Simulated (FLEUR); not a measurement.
# TbO2 under changes of volume

One of the cells (11.853 Å³/atom); the others are scaled copies at fixed shape and fractional positions:

```
Tb O
1.0
     0.00000    2.61000    2.61000
     2.61000    0.00000    2.61000
     2.61000    2.61000    0.00000
Tb O
1 2
Direct
  0.00000 0.00000 0.00000
  0.75000 0.75000 0.75000
  0.25000 0.25000 0.25000
```

| Item | Value |
| --- | --- |
| Program | FLEUR MaX-R8.1 (later development tree) |
| Functional | r2SCAN |
| Potentials or basis | all-electron |
| Basis | FLAPW |
| Kmax | 4.77 1/bohr |
| k mesh | 9 × 9 × 9 |
| Occupations | fermi-dirac, width 0.05 eV |
| Spin | collinear spin, ferromagnetic start |
| Starting moments | [6.001, 0.0, 0.0] μB |

| volume (Å³/atom) | energy over the lowest point (meV/atom) | gap on the mesh (eV) |
| --- | --- | --- |
| 11.142 | 62.26 | 0.87 |
| 11.379 | 35.02 | 0.84 |
| 11.853 | ? | ? |
| 12.327 | 0.00 | 0.72 |
| 12.564 | 6.38 | 0.70 |

Q: What does the run at 11.853 Å³/atom give?

A: Energy over the lowest point 3.96 meV/atom; gap on the mesh 0.77 eV.

Worked out: A Birch-Murnaghan fit of order 2 (a polynomial in V^(-2/3)) to the other rows has its minimum at 12.17 Å³/atom with B0 = V·E''(V) = 203 GPa. It gives 4.16 meV/atom at 11.853 Å³/atom, against the run's 3.96. A straight line through the other rows of the gap, of slope -1.44 eV per unit of ln V, gives 0.78 eV, against the run's 0.77.

Energies are extrapolated to zero smearing.

Caveats: the magnetic or orbital state may not be the lowest; the meta-GGA is that of a development version, with a GGA for the radial functions and cores and without core tails; spin-orbit coupling is left out, which moves the levels of the heavy elements; an odd mesh through Γ misses points on the zone boundary, where band edges often lie; without U or exact exchange the f levels are misplaced, which can shift volumes.

Time and hardware: 5 timed runs behind this (r2SCAN equation of state; inputs of 3 atoms) took 2.9 to 4 min of wall time each (median 3.9 min), on one thread of Arm Neoverse V2. Launch command: `inpgen -f crystal.txt -profile fastHighL; fleur_MPI`. The hosts were shared with other jobs.
